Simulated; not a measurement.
# MoSe2 (P6_3/mmc): further runs, part 2 of 2

The steps go on from the part before.

### 3 Relaxation of cell and atoms, PBE+D4

File input.yaml:

```yaml
crystal:
  lattice:
    - [3.288, 0.0, 0.0]
    - [-1.644, 2.8474915276, 0.0]
    - [0.0, 0.0, 12.9]
  atoms:
    - { symbol: Mo, position: [0.6666666667, 0.3333333333, 0.75] }
    - { symbol: Mo, position: [0.3333333333, 0.6666666667, 0.25] }
    - { symbol: Se, position: [0.6666666667, 0.3333333333, 0.375] }
    - { symbol: Se, position: [0.3333333333, 0.6666666667, 0.875] }
    - { symbol: Se, position: [0.6666666667, 0.3333333333, 0.125] }
    - { symbol: Se, position: [0.3333333333, 0.6666666667, 0.625] }
hamiltonian:
  xc: pbe
  pseudopotentials: { kind: paw }
  dispersion: d4
kpoints:
  mp_grid: { grid: [9, 9, 2] }
scf:
  occupations: { method: fermi_dirac, width: 0.05 }
output:
  forces: true
  stress: true
relax:
  f_tol: 0.01
  max_steps: 40
  cell: { stress_tol: 0.05 }
```

Potentials or basis: built-in PAW.

Started as:

```bash
> dft run input.yaml --threads 2 --pin off --max-ram 5632MiB --backend cpu --events-out ev --progress --plain --runs-dir out
```

Log:

```text
Warning: RAYON_NUM_THREADS=2 ignored (pool sized by the plan → 2); use --threads N
Engine: dft, x86_64-unknown-linux-gnu
Pseudopotentials: kind: paw
Pseudopotential: Mo, paw, valence charge 14, recommended cutoff 420 eV (normal), Mo.paw
Pseudopotential: Se, paw, valence charge 16, recommended cutoff 420 eV (normal), Se.paw
Functional definition: PBE
  parameter kappa = 0.804
  parameter beta = 0.06672455060314922
  exchange = pbe_x(kappa = kappa, mu = beta*pi^2/3)
  correlation = pbe_c(beta = beta)
Crystal: 6 atoms, lattice volume = 120.777 Å³
Basis set: ecut = 420 eV, 2395 PW (Γ), exchange–correlation on 48×48×180 points (8 copies of the dense FFT grid, shifted against one another)
Bands: 56, of which v1, the nominal top of the filled ones, is band 46 counted from 1 (45 counted from 0)
Symmetry: 24 space group operations
Space group: P63/mmc (ITA 194), of the structure as read, at distance tolerance 4.9e-5 Å
k-points: 24 of 162
Non-local potential: Mo, projectors of the file, l = 0: 3, l = 1: 2, l = 2: 2, l = 3: 1
Non-local potential: Se, projectors of the file, l = 0: 2, l = 1: 2, l = 2: 3, l = 3: 1
PAW form: soft (Blöchl's): semilocal exchange-correlation on the pseudo side does not see the compensation charge
PAW one-centre angular grid: Mo, 590 points (default); XC on 64 Gauss nodes
PAW one-centre angular grid: Se, 590 points (default); XC on 64 Gauss nodes
Initial density: superposition of atomic densities (neutral atoms: chi_scale 0, normalization atom), corrected by the library's trained network
Initial wavefunctions: pseudopotential atomic-orbital guess
Functional: x = pbe(κ = 0.804, μ = 0.2195149727645171), c = pbe(β = 0.06672455060314922)
SCF iter   1: F=—  HF=-31795.031150 eV  |F-HF|=—  |Δ(HF+E_count)|=         —  Δρ=4.89e-3  dr2=7.80e-3  ethr=1.77e-3  ⟨swp⟩=6.3  Hψ=4744  notcnv=0
preconditioner: auto → Resta (q_TF=auto, 2.607 Å⁻¹)  ε∞=6.3  [insulator: Δε(μ)=0.895 eV  Ē_g=8.801 eV  σ=0.050 eV  W_gap=1.00  n_scr=40 (ndim 8)  ℏωp=20.3 eV  f_vac=0.059  D(μ)=0.00/eV (n_scr^D=0)  ε∞_Penn≈6.3]
SCF iter   2: F=—  HF=-31795.040125 eV  |F-HF|=—  |Δ(HF+E_count)|=   8.98e-3  Δρ=2.81e-3  dr2=2.43e-3  ethr=8.47e-6  ⟨swp⟩=2.0  Hψ=2059  notcnv=0  defer=11
SCF iter   3: F=—  HF=-31795.044176 eV  |F-HF|=—  |Δ(HF+E_count)|=   4.05e-3  Δρ=9.62e-4  dr2=1.73e-3  ethr=2.65e-6  ⟨swp⟩=2.2  Hψ=1827  notcnv=0  defer=11
SCF iter   4: F=—  HF=-31795.044168 eV  |F-HF|=—  |Δ(HF+E_count)|=   7.36e-6  Δρ=1.13e-4  dr2=9.19e-6  ethr=1.88e-6  ⟨swp⟩=2.2  Hψ=1611  notcnv=0  defer=11
SCF iter   5: F=—  HF=-31795.044158 eV  |F-HF|=—  |Δ(HF+E_count)|=   1.01e-5  Δρ=3.56e-5  dr2=1.69e-6  ethr=9.99e-9  ⟨swp⟩=2.1  Hψ=2316  notcnv=0  defer=11
SCF iter   6: F=—  HF=-31795.044160 eV  |F-HF|=—  |Δ(HF+E_count)|=   1.34e-6  Δρ=9.31e-6  dr2=2.74e-7  ethr=1.84e-9  ⟨swp⟩=2.0  Hψ=1720  notcnv=0  defer=11
SCF iter   7: F=-31795.044160 eV  HF=-31795.044160 eV  |F-HF|=2.46e-8  |Δ(HF+E_count)|=   1.02e-7  Δρ=3.04e-6  dr2=2.34e-8  ethr=1.09e-10  ⟨swp⟩=4.1  Hψ=4743  notcnv=0
SCF 1 converged in 7 iterations: F = -31795.044160 eV  dr2 = 2.34e-8
relax step   1: F+E_penalty+E_count = -31795.04415967 eV  Δ(F+E_penalty+E_count) = +0.000e0 eV  max|allowed force component| = 1.097e0 eV/Å  Δτ_max = 0.0000 Å  P = +4.562 GPa  Ω = 120.777 Å³  (7 SCF iters, dr2 threshold 1.00e-7 eV, accepted)
Crystal: 6 atoms, lattice volume = 112.421 Å³
Basis set: ecut = 420 eV, 2263 PW (Γ), exchange–correlation on 48×48×180 points (8 copies of the dense FFT grid, shifted against one another)
Initial density: handed on by an earlier stage of this run
Initial wavefunctions: those handed on with the density
iter 1 solved again at ethr=4.07e-4 eV; its pass at ethr=3.10e-3 eV (dr2=3.74e-1 eV) is discarded
SCF iter   1: F=—  HF=-31794.970190 eV  |F-HF|=—  |Δ(HF+E_count)|=         —  Δρ=1.42e-2  dr2=3.78e-1  ethr=4.07e-4  ⟨swp⟩=1.1  Hψ=5854  notcnv=0
preconditioner: auto → Resta (q_TF=auto, 2.639 Å⁻¹)  ε∞=7.0  [insulator: Δε(μ)=0.692 eV  Ē_g=8.595 eV  σ=0.050 eV  W_gap=1.00  n_scr=40 (ndim 8)  ℏωp=21.0 eV  f_vac=0.008  D(μ)=0.00/eV (n_scr^D=0)  ε∞_Penn≈7.0]
SCF iter   2: F=—  HF=-31794.900730 eV  |F-HF|=—  |Δ(HF+E_count)|=   6.95e-2  Δρ=7.45e-3  dr2=9.40e-2  ethr=4.07e-4  ⟨swp⟩=2.0  Hψ=1618  notcnv=0
[... 34 lines left out ...]
SCF 4 converged in 6 iterations: F = -31795.174848 eV  dr2 = 1.01e-7
relax step   4: F+E_penalty+E_count = -31795.17484777 eV  Δ(F+E_penalty+E_count) = -2.272e-3 eV  max|allowed force component| = 5.593e-3 eV/Å  Δτ_max = 0.0039 Å  P = -0.005 GPa  Ω = 119.218 Å³  energy of the carried Pulay correction = +2.187e-4 eV  (6 SCF iters, dr2 threshold 6.00e-7 eV, accepted)
Initial wavefunctions: pseudopotential atomic-orbital guess (no wavefunctions were taken with the density)
iter 1 solved again at ethr=8.14e-8 eV; its pass at ethr=3.10e-3 eV (dr2=7.49e-5 eV) is discarded
SCF iter   1: F=—  HF=-31795.174627 eV  |F-HF|=—  |Δ(HF+E_count)|=         —  Δρ=2.13e-5  dr2=1.53e-7  ethr=8.14e-8  ⟨swp⟩=3.7  Hψ=8328  notcnv=0
preconditioner: auto → Resta (q_TF=auto, 2.613 Å⁻¹)  ε∞=6.6  [insulator: Δε(μ)=0.871 eV  Ē_g=8.620 eV  σ=0.050 eV  W_gap=1.00  n_scr=40 (ndim 8)  ℏωp=20.4 eV  f_vac=0.033  D(μ)=0.00/eV (n_scr^D=0)  ε∞_Penn≈6.6]
SCF iter   2: F=—  HF=-31795.174618 eV  |F-HF|=—  |Δ(HF+E_count)|=   8.73e-6  Δρ=1.18e-5  dr2=5.69e-8  ethr=1.66e-10  ⟨swp⟩=2.1  Hψ=2480  notcnv=0
SCF iter   3: F=—  HF=-31795.174618 eV  |F-HF|=—  |Δ(HF+E_count)|=   9.00e-8  Δρ=3.17e-6  dr2=2.35e-8  ethr=6.18e-11  ⟨swp⟩=2.0  Hψ=1728  notcnv=0
SCF iter   4: F=—  HF=-31795.174618 eV  |F-HF|=—  |Δ(HF+E_count)|=   1.73e-8  Δρ=1.70e-6  dr2=5.97e-9  ethr=2.55e-11  ⟨swp⟩=2.0  Hψ=1711  notcnv=0
SCF iter   5: F=—  HF=-31795.174618 eV  |F-HF|=—  |Δ(HF+E_count)|=   4.18e-9  Δρ=7.48e-7  dr2=8.56e-10  ethr=6.49e-12  ⟨swp⟩=3.0  Hψ=2346  notcnv=0
SCF iter   6: F=—  HF=-31795.174618 eV  |F-HF|=—  |Δ(HF+E_count)|=  9.60e-10  Δρ=1.79e-7  dr2=6.40e-11  ethr=1.00e-12  ⟨swp⟩=2.0  Hψ=2262  notcnv=0
SCF iter   7: F=-31795.174618 eV  HF=-31795.174618 eV  |F-HF|=7.28e-12  |Δ(HF+E_count)|=  8.00e-11  Δρ=4.28e-8  dr2=3.19e-12  ethr=1.00e-12  ⟨swp⟩=4.0  Hψ=4298  notcnv=0
SCF 5 converged in 7 iterations: F = -31795.174618 eV  dr2 = 3.19e-12
relax step   5: F+E_penalty+E_count = -31795.17461823 eV  Δ(F+E_penalty+E_count) = +2.295e-4 eV  max|allowed force component| = 5.585e-3 eV/Å  Δτ_max = 0.0000 Å  P = -0.005 GPa  Ω = 119.218 Å³  stress off target by 4.01e-2 GPa  SCF on the basis re-selected at this cell (its energy is not comparable with the rows above)  (7 SCF iters)
basis re-selected at this cell: Δ(F+E_penalty+E_count) = +2.295e-4 eV, ΔP = +0.000 GPa vs the last step (what re-selecting the basis moved, of the pressure what is left beyond the Pulay correction that the steps carried, after the strain that the cell walked since its last selection, with what the two solves' SCF thresholds leave and, on support functions, any second-order correction that the steps lacked; it is no measure of the basis error at this ecutwfc). This SCF's stress stands 4.01e-2 GPa from its target on what of the cell is left free (relax.cell.stress_tol is 5.00e-2 GPa) and its largest allowed force component is 5.59e-3 eV/Å (relax.f_tol is 1.00e-2 eV/Å): within both
SCF converged after 7 iterations
Free energy (F): -31795.174618 eV
Harris-Foulkes:  -31795.174618 eV  (|F-HF|=7.28e-12)
Internal energy: -31795.174610 eV  (E = F + TS)
E sigma→0 (E₀):  -31795.174614 eV
Entropy (-TS):   -0.000008 eV (-0.001 meV/atom)
Fermi energy:    13.087220 eV
--- Per-component energies (eV) ---
  E_band       = -1603.418929
  E_kinetic    = 1360.380072
  E_local      = -11543.115499  (includes V_loc(G=0)·N_el)
  E_nonlocal   = -2095.733889
  E_hartree    = 5471.229957
  E_xc         = -786.445908
  E_vxc        = -854.393175  (∫ρ·V_xc dr)
  E_paw        = -14048.319078  (= ΣΔE_a)
  E_vpaw       = 586.986039  (= ΣTr[D̂ρ^β])
  E_aug_tail   = -0.002272  (compensation charges beyond the density's cutoff)
  E_ewald      = -10150.310221
  E_disp       = -2.857773  (pairwise vdW)
  E_smearing   = -0.000008  (= −TS)
  E_closure    = 0.000000  (closes the sum)
  Σ components = -31795.174618   (vs F -31795.174618, Δ=0.00e0)
--- Forces (eV/Å), atoms counted from 1 ---
  atom   1  Mo     0.00000000    -0.00000000    -0.00000000
  atom   2  Mo    -0.00000000     0.00000000     0.00000000
  atom   3  Se     0.00000000    -0.00000000    -0.00558508
  atom   4  Se     0.00000000     0.00000000    -0.00558508
  atom   5  Se    -0.00000000    -0.00000000     0.00558508
  atom   6  Se     0.00000000     0.00000000     0.00558508
  max |Σ_I F_I| component: 8.67e-18 eV/Å
--- Stress (GPa, compression-positive) ---
       -0.027268       0.000000       0.000000
       -0.000000      -0.027268      -0.000000
        0.000000      -0.000000       0.040103
  P = ⅓ Tr σ = -0.0048 GPa (-0.048 kbar)
--- Relaxed structure (4 steps of the walk, 3 accepted, 1 SCFs on fresh bases) ---
  F+E_penalty+E_count = -31795.17461823 eV   max|allowed force component| = 5.585e-3 eV/Å   (the final SCF, on the basis selected at the relaxed cell)
  cell:  # Å, volume = 119.2185 Å³
    - [3.2813332416915184, 0.0, -1.1529756905815989e-33]
    - [-1.6406666208457592, 2.841717945587199, 5.764878452907994e-34]
    - [-4.0209208998690294e-33, 0.0, 12.785338489763276]
  atoms:
    - { symbol: Mo, position: [0.6666666666666666, 0.3333333333333333, 0.7499999999999999] }
    - { symbol: Mo, position: [0.3333333333333333, 0.6666666666666666, 0.24999999999999997] }
    - { symbol: Se, position: [0.6666666666666666, 0.3333333333333333, 0.3808929936460399] }
    - { symbol: Se, position: [0.3333333333333333, 0.6666666666666666, 0.8808929936460398] }
    - { symbol: Se, position: [0.6666666666666666, 0.3333333333333333, 0.11910700635396] }
    - { symbol: Se, position: [0.3333333333333333, 0.6666666666666666, 0.6191070063539599] }
```

It took 56 s on 2 threads of Intel Xeon at 2.50GHz (Skylake/Cascade Lake), shared host; peak memory 0.52 GiB.

What came out:

```yaml
Free_energy: -31795.1746 eV
Relaxed_volume: 19.87 Å³/atom
Relaxed_cell: a = 3.281 Å, b = 3.281 Å, c = 12.785 Å, α = 90.00°, β = 90.00°, γ = 120.00°
Space_group_after_relaxing_to_0.05_Å: P6_3/mmc (No. 194)
Energy_gained_by_relaxing: 21.7 meV/atom
Ionic_steps: 4
Pressure_after_relaxing: 0.0 GPa
Largest_force_after_relaxing: 0.006 eV/Å
Band_gap_on_the_k_mesh: 0.87 eV
```

Forces on the atoms (eV/Å):
```
Mo   0.000  0.000  0.000
Mo   0.000  0.000  0.000
Se   0.000  0.000 -0.006
Se   0.000  0.000 -0.006
Se   0.000  0.000  0.006
Se   0.000  0.000  0.006
```

Step by step:
| step | energy change (eV) | largest force (eV/Å) | volume (Å³) |
| --- | --- | --- | --- |
| 1 | 0.0000 | 1.0971 | 120.78 |
| 2 | -0.1284 | 0.1098 | 120.18 |
| 3 | -0.1307 | 0.0056 | 119.22 |
| 4 | -0.1305 | 0.0056 | 119.22 |

Final structure:
```cif
data_structure
_symmetry_space_group_name_H-M 'P 1'
_symmetry_Int_Tables_number 1
_cell_length_a 3.2813
_cell_length_b 3.2813
_cell_length_c 12.7853
_cell_angle_alpha 90.000
_cell_angle_beta 90.000
_cell_angle_gamma 120.000
_cell_volume 119.22
loop_
_atom_site_label
_atom_site_type_symbol
_atom_site_fract_x
_atom_site_fract_y
_atom_site_fract_z
_atom_site_occupancy
Mo1 Mo 0.66667 0.33333 0.75000 1
Mo2 Mo 0.33333 0.66667 0.25000 1
Se1 Se 0.66667 0.33333 0.38089 1
Se2 Se 0.33333 0.66667 0.88089 1
Se3 Se 0.66667 0.33333 0.11911 1
Se4 Se 0.33333 0.66667 0.61911 1
```

Caveat: odd divisions of the mesh miss points on the zone boundary, where band edges often lie, so the gap on the mesh can be too wide; the plane-wave basis is chosen anew once the cell has moved, so the energies of steps on either side of that aren't comparable.
